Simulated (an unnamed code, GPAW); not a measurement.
Given: the input of a run of the unnamed code on MgSi. Atoms were shifted at random by some hundredths of an Å from the given cell, which wasn't relaxed again for these runs. The cell comes from a database or a generator and needn't be the stable form of this composition.

File input.yaml:

```yaml
crystal:
  lattice:
    - [4.44475, 0.0, 0.0]
    - [0.0, 3.617669, 0.0]
    - [-1.831498, 0.0, 4.791127]
  atoms:
    - { symbol: Si, position: [0.881882, 0.753581, 0.852991] }
    - { symbol: Si, position: [0.135541, 0.257574, 0.160413] }
    - { symbol: Mg, position: [0.347683, 0.256756, 0.708162] }
    - { symbol: Mg, position: [0.665964, 0.741037, 0.284734] }
kpoints:
  mp_grid: { grid: [7, 7, 6] }
scf:
  occupations: { method: fermi_dirac, width: 0.05 }
hamiltonian:
  xc: pbesol
  pseudopotentials: { kind: all_electron, lapw: { basis_error: 0.001 } }
output:
  forces: true
  stress: true
  eigenvalues: true
  populations: true
```

Potentials or basis: all-electron LAPW, scalar-relativistic.

Command:

```sh
$ dft run input.yaml --threads 2 --pin off --max-ram 8192MiB --backend cpu --events-out ev --progress --plain --runs-dir out
```

Problem. Translate it to GPAW 26.7.0 (ASE script). Potentials or basis there: PAW data sets generated for this functional, cutoff 800 eV.

Solution. As run (cutoffs and basis follow the program's own potentials, and thresholds, step limits or extra output files can differ):

The input run.py:

```python
from ase import Atoms
from ase.dft.bandgap import bandgap
from ase.io import write
from ase.units import GPa
from gpaw import GPAW, PW, setup_paths

setup_paths.insert(0, '.')

atoms = Atoms(['Si', 'Si', 'Mg', 'Mg'],
              cell=[[4.44475, 0.0, 0.0],
                    [0.0, 3.617669, 0.0],
                    [-1.831498, 0.0, 4.791127]],
              scaled_positions=[[0.881882, 0.753581, 0.852991],
                                [0.135541, 0.257574, 0.160413],
                                [0.347683, 0.256756, 0.708162],
                                [0.665964, 0.741037, 0.284734]],
              pbc=True)

calc = GPAW(mode=PW(800),
            xc='PBEsol',
            kpts={'size': (7, 7, 6), 'gamma': True},
            occupations={'name': 'fermi-dirac', 'width': 0.05},
            nbands=26,
            convergence={'density': 1e-05, 'energy': 1e-05},
            maxiter=150,
            txt='gpaw.txt')
atoms.calc = calc
energy = atoms.get_potential_energy()
forces = atoms.get_forces()
stress = atoms.get_stress()
calc.write('gs.gpw')
write('result.traj', atoms)
print(f'Energy: {energy:.6f} eV')
print('Forces (eV/A):')
print(forces.round(4))
print('Stress (GPa):', (stress / GPa).round(3))
print('Fermi level:', round(calc.get_fermi_level(), 4), 'eV')
print(f'Gap: {bandgap(calc)[0]:.4f} eV, direct: {bandgap(calc, direct=True)[0]:.4f} eV')
```

Potentials or basis: PAW data sets generated in the run's folder for this functional, pw.

Launch:

```sh
$ gpaw-setup -f PBEsol Mg Si
$ OMP_NUM_THREADS=1 python run.py
```

Both were run:

|  | unnamed code | GPAW |
| --- | --- | --- |
| Pressure | -1.2 GPa | -1.0 GPa |
| Largest force | 0.479 eV/Å | 0.459 eV/Å |

Where the unnamed code's input types no cutoff or centring, it takes its own default and a Γ-centred mesh.

Pressure is positive in compression.

Wall times with 4 atoms in the input: PBEsol single point in the unnamed code, 44 s on 2 threads of AMD EPYC 7R43 (Zen 3). The hosts were shared with other jobs. The unnamed code was a development build.
